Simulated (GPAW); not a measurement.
A calculation with GPAW 26.7.0 of LiPd (ASE script, structure typed inline):

File run.py:

```python
from ase import Atoms
from ase.dft.bandgap import bandgap
from ase.io import write
from ase.units import GPa
from gpaw import GPAW, PW

atoms = Atoms(['Pd', 'Li'],
              cell=[[2.7673, 0.0, 0.0],
                    [-1.38365, 2.3965520999, 0.0],
                    [0.0, 0.0, 4.1306]],
              scaled_positions=[[0.3333333333, 0.6666666667, 0.5],
                                [0.0, 0.0, 0.0]],
              pbc=True)

calc = GPAW(mode=PW(800),
            xc='PBE',
            kpts={'size': (11, 11, 7), 'gamma': True},
            occupations={'name': 'fermi-dirac', 'width': 0.05},
            nbands=19,
            convergence={'density': 1e-05, 'energy': 1e-05},
            maxiter=150,
            txt='gpaw.txt')
atoms.calc = calc
energy = atoms.get_potential_energy()
forces = atoms.get_forces()
stress = atoms.get_stress()
calc.write('gs.gpw')
write('result.traj', atoms)
print(f'Energy: {energy:.6f} eV')
print('Forces (eV/A):')
print(forces.round(4))
print('Stress (GPa):', (stress / GPa).round(3))
print('Fermi level:', round(calc.get_fermi_level(), 4), 'eV')
print(f'Gap: {bandgap(calc)[0]:.4f} eV, direct: {bandgap(calc, direct=True)[0]:.4f} eV')
```

Potentials or basis: GPAW PAW data sets (gpaw-data 1.2.1), pw.

The run is started by

```sh
$ OMP_NUM_THREADS=1 python run.py
```

Task: Write the same calculation in another form: native input, Cartesian positions.

Result: As run:

The input run.py:

```python
from ase.io import read
from gpaw import PW
from gpaw.dft import DFT

atoms = read('LiPd.xyz')

dft = DFT(atoms,
          mode=PW(800),
          xc='PBE',
          kpts={'size': (11, 11, 7), 'gamma': True},
          occupations={'name': 'fermi-dirac', 'width': 0.05},
          nbands=19,
          convergence={'density': 1e-05, 'energy': 1e-05},
          maxiter=150,
          txt='gpaw.txt')
print(f'Energy: {dft.calculate_energy():.6f} eV')
print('Forces (eV/A):')
print(dft.calculate_forces().round(4))
print('Stress (eV/A^3):', dft.calculate_stress().round(6))
dft.write_gpw_file('gs.gpw')
```

File LiPd.xyz:

```xyz
2
Lattice="2.7673000000 0.0000000000 0.0000000000 -1.3836500000 2.3965520999 0.0000000000 0.0000000000 0.0000000000 4.1306000000" Properties=species:S:1:pos:R:3 pbc="T T T"
Pd    -0.0000000001      1.5977014000      2.0653000000
Li     0.0000000000      0.0000000000      0.0000000000
```

Potentials or basis: GPAW PAW data sets (gpaw-data 1.2.1), pw.

Run with:

```console
$ OMP_NUM_THREADS=1 python run.py
```

Both were run:

|  | ASE script, structure typed inline | native input, Cartesian positions |
| --- | --- | --- |
| Pressure | 3.2 GPa | 3.2 GPa |
| Band gap on the k mesh | none (metal or under the smearing width) | none (metal or under the smearing width) |

Keys that steer only the numerical path or the files written may differ.

Of two timed runs behind this (PBE single point; inputs of 2 atoms), the shorter took 16 s of wall time and the longer 17 s, on one thread of Intel Xeon 6975P-C (Granite Rapids). The hosts were shared, so the times are rough.
